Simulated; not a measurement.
Zincblende LuSb, relaxed with r2SCAN, was run in a plane-wave code under altered settings. All numbers are computed, without spin polarisation but where a row says otherwise.

```yaml
crystal:
  lattice:
    - [0.00000, 3.40204, 3.40204]
    - [3.40204, 0.00000, 3.40204]
    - [3.40204, 3.40204, 0.00000]
  atoms:
    - { symbol: Lu, position: [0.00000, 0.00000, 0.00000] }
    - { symbol: Sb, position: [0.25000, 0.25000, 0.25000] }
```

The base run's other keys:
```yaml
kpoints:
  mp_grid: { grid: [4, 4, 4] }
hamiltonian:
  xc: hse06
scf:
  occupations: { method: fixed }
  n_extra_bands: 4
```

It takes 17 iterations with 1471 plane waves at 420 eV and 8 k points, and leaves a mean stress of +0.67 GPa. The gap over this mesh is 2.214 eV. It ran on 4 threads of Arm Neoverse V1, on a shared host.

Outcomes, with energy and stress as changes against the base:
```tsv
setting	outcome	ΔF (meV/atom)	Δ mean stress (GPa)	gap on the mesh (eV)	iterations	wall time
scf.exx.max_outer_iter: 2	not converged	–	–	–	18	7 s
PBE hybrid, exx coeff 0.3, omega 0.1 1/Å	converged	–	-0.1	2.716	18	14 s
hamiltonian.xc: pbe0	converged	–	0.0	2.886	17	13 s
PBE hybrid, exx coeff 0.05, omega 0.1 1/Å	converged	–	0.0	1.736	12	11 s
hamiltonian.dispersion: rvv10	refused	–	–	–	–	0.01 s
scf.convergence.dr2_threshold: 0.01	converged, warned	0.0	0.0	2.214	22	13 s
```
A dash marks a value that wasn't obtained or can't be compared. Stress is positive in compression. The base took 13 s.

- scf.exx.max_outer_iter: 2. The calculation stopped without meeting its thresholds. It stopped after 18 iterations; the base needs 17. Nothing that it printed is a property of the solid. Error: did not converge after 2 iterations: delta_exx = 2.11e-6 (threshold 1.00e-6) […]
- PBE hybrid, exx coeff 0.3, omega 0.1 1/Å. That is 30 % exact exchange, screened with ω = 0.1 1/Å, against HSE06's 25 % screened at 0.208 1/Å. The mean stress moves by -0.1 GPa and the gap on the mesh by +0.501 eV (to 2.716). Totals of different functionals aren't comparable. The program warns that on this mesh the truncation of the exchange isn't bounded, so part of the change can be an error of the mesh.
- hamiltonian.xc: pbe0. The mean stress moves by 0.0 GPa and the gap on the mesh by +0.672 eV (to 2.886). It's another functional on the same cell, so totals aren't comparable.
- PBE hybrid, exx coeff 0.05, omega 0.1 1/Å. That is 5 % exact exchange, screened with ω = 0.1 1/Å, against HSE06's 25 % screened at 0.208 1/Å. The mean stress moves by 0.0 GPa and the gap on the mesh by -0.478 eV (to 1.736). Totals of different functionals aren't comparable. The program warns that on this mesh the truncation of the exchange isn't bounded, so part of the change can be an error of the mesh.
- hamiltonian.dispersion: rvv10. It is rejected at once. Error: inconsistent input (hamiltonian.dispersion, hamiltonian.xc): `dispersion: rvv10` has no transferable b for PBE exchange — Sabatini et al. (2013) fitted b=6.3 to rPW86, and the PBE refits of Peng & Perdew (2017) are task-dependent (b=6.6 S22 / b=10.0 layered). Use `xc: {exchange: rpw86, correlation […]
- scf.convergence.dr2_threshold: 0.01. It converges in 22 iterations against the base's 17. Even so loose a threshold leaves the results unchanged here, which can't be counted on. Warned: force scf threshold loose.

Within 1 meV an atom, 0.1 GPa and 0.005 eV of the base stay: scf.convergence.dr2_threshold: 0.01.

No spin-orbit coupling is included; it can move band edges with weight on the heavy atoms by tenths of an eV.

The meshes of the hybrids are coarse, so their gaps aren't converged to the digits shown.
